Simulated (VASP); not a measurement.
# GaAgSe₂: on-the-fly training of a machine-learned force field

GaAgSe₂, I-42d (no. 122), 16 atoms in the cell. PBE, machine-learned force field (on-the-fly training); PAW potentials Ag, Se, Ga (PBE set).

Atoms in the training cell: 16; Temperature the field is meant for (K): 300; Ensemble of the training: NVT, Langevin, temperature ramp.

## Input

INCAR:
```
ALGO = Normal ; EDIFF = 1E-6
ENCUT = 330 ; GGA = PE
IBRION = 0 ; ISIF = 2
ISMEAR = 0 ; ISYM = 0
KPAR = 2 ; LANGEVIN_GAMMA = 10 10 10
LASPH = True ; LCHARG = False
LREAL = Auto ; LWAVE = False
MDALGO = 3 ; ML_LMLFF = True
ML_MB = 1200 ; ML_MCONF = 600
ML_MODE = train ; NCORE = 2
NELM = 80 ; NELMIN = 4
NSW = 3000 ; NWRITE = 0
POTIM = 3 ; PREC = Normal
RANDOM_SEED = 988264 0 0 ; SIGMA = 0.05
TEBEG = 150 ; TEEND = 390
```

KPOINTS:
```
k-points
0
Monkhorst-Pack
  2 2 1
```

POSCAR:
```
GaAgSe2
1.0
    5.992100000000      0.000000000000      0.000000000000
    0.000000000000      5.992100000000      0.000000000000
    0.000000000000      0.000000000000     10.883000000000
Ag Se Ga
4 8 4
Direct
   -0.008029886937      0.486738949661      0.248630736256
    0.504209995541      0.011375442992      0.750604831752
   -0.005533759322     -0.007858150118      0.004127974478
    0.516369383451      0.502731283949      0.493200430043
    0.240404714153      0.804321285583      0.376118528570
    0.732655815065      0.287461934619      0.868586919194
    0.205398822509      0.245113507886      0.621067370918
    0.717241080459      0.749368308554      0.121750356016
    0.254101778941      0.720009493904      0.865941707040
    0.747429314000      0.201879596241      0.374045363090
    0.275388812803      0.250207176723      0.124791128874
    0.785252610094      0.739506919059      0.622815729135
    0.489072322875     -0.013569954569      0.251239285486
   -0.011108125077      0.511718390226      0.753950680819
   -0.020004506191      0.002724876448      0.493926031641
    0.500331008029      0.500436895171     -0.010962582679
```

Commands:
```
cat potpaw_PBE.64/Ag/POTCAR potpaw_PBE.64/Se/POTCAR potpaw_PBE.64/Ga/POTCAR > POTCAR
# POSCAR: the crystal's sites, moved at random by about 0.06 A along each axis
mpirun -np 4 vasp_std > vasp.out
cp ML_ABN ../ML_AB.train
```

## Result

- MD steps with a DFT calculation: 201
- MD steps: 3000
- Force error on the training data while learning (meV/Å): 13.5
- Energy error on the training data while learning (meV/atom): 0.196
- Last threshold of the force error (eV/Å): 0.0115

Errors on the training data as learning went on:

| MD step | Energy (meV/atom) | Forces (meV/Å) | Stress (kbar) |
|---|---|---|---|
| 1 | 3.254 | 142.6 | 303.16 |
| 5 | 0.102 | 41.9 | 0.08 |
| 9 | 0.036 | 18.2 | 0.11 |
| 14 | 0.025 | 13.6 | 0.15 |
| 176 | 0.080 | 10.1 | 0.13 |
| 302 | 0.092 | 10.7 | 0.15 |
| 516 | 0.118 | 11.5 | 0.19 |
| 902 | 0.149 | 12.1 | 0.20 |
| 1049 | 0.150 | 12.4 | 0.20 |
| 1478 | 0.156 | 12.6 | 0.21 |
| 2096 | 0.153 | 12.8 | 0.21 |
| 2304 | 0.166 | 13.0 | 0.22 |
| 2558 | 0.185 | 13.2 | 0.22 |
| 3000 | 0.196 | 13.5 | 0.23 |

DFT calculations in each fifth of the run: 71, 36, 18, 47, 29.

ML_LOGFILE:
```
ML_LOGFILE 0.2.5

* MEMORY INFORMATION ********************

Estimated memory consumption for ML force field generation (MB):

Persistent allocations for force field  :    492.4
|
|-- CMAT for basis  :    111.1
|-- SINV for basis  :     18.8
|-- FMAT for basis  :    250.5
|-- DESC for basis  :     19.6
|-- DESC product matrix  :      9.6

Persistent allocations for ab initio data     :      1.0
|
|-- Ab initio data  :      0.9
|-- Ab initio data (new)  :      0.0

Temporary allocations for sparsification  :     86.8
|
|-- SVD matrices  :     86.7

Other temporary allocations  :     71.0
|
|-- Descriptors  :      6.4
|-- Regression  :     59.3
|-- Prediction  :      5.4

Total memory consumption  :    678.8

********************

* MACHINE LEARNING SETTINGS ********************

General settings
------------------------------------------------------------
Machine learning operation mode in strings (supertag)  :         train (I) ML_MODE
Machine learning operation mode  :             0     ML_ISTART
Machine learning force field type  :        kernel     ML_TYPE
Controls the verbosity of the output at each MD step when machine learning is used  :             1     ML_OUTPUT_MODE
[... 436 lines left out ...]

Program part                                         system clock (sec)       cpu time (sec)
---------------------------------------------------|--------------------|-------------------
Setup (file I/O, parameters,...)                   |              0.370 |              0.335
Descriptor and design matrix                       |             45.427 |             45.322
Sparsification of configurations                   |              5.383 |              5.379
Regression                                         |             10.631 |             10.576
Prediction                                         |             94.062 |             93.754
---------------------------------------------------|--------------------|-------------------
TOTAL                                              |            155.873 |            155.367

********************
```

Limits: These errors are on the data that the field was fitted to, not on fresh structures.

VASP 6.6.1 took 980 s on 4 cores (Intel Xeon 6975P-C (Granite Rapids)), a shared host.
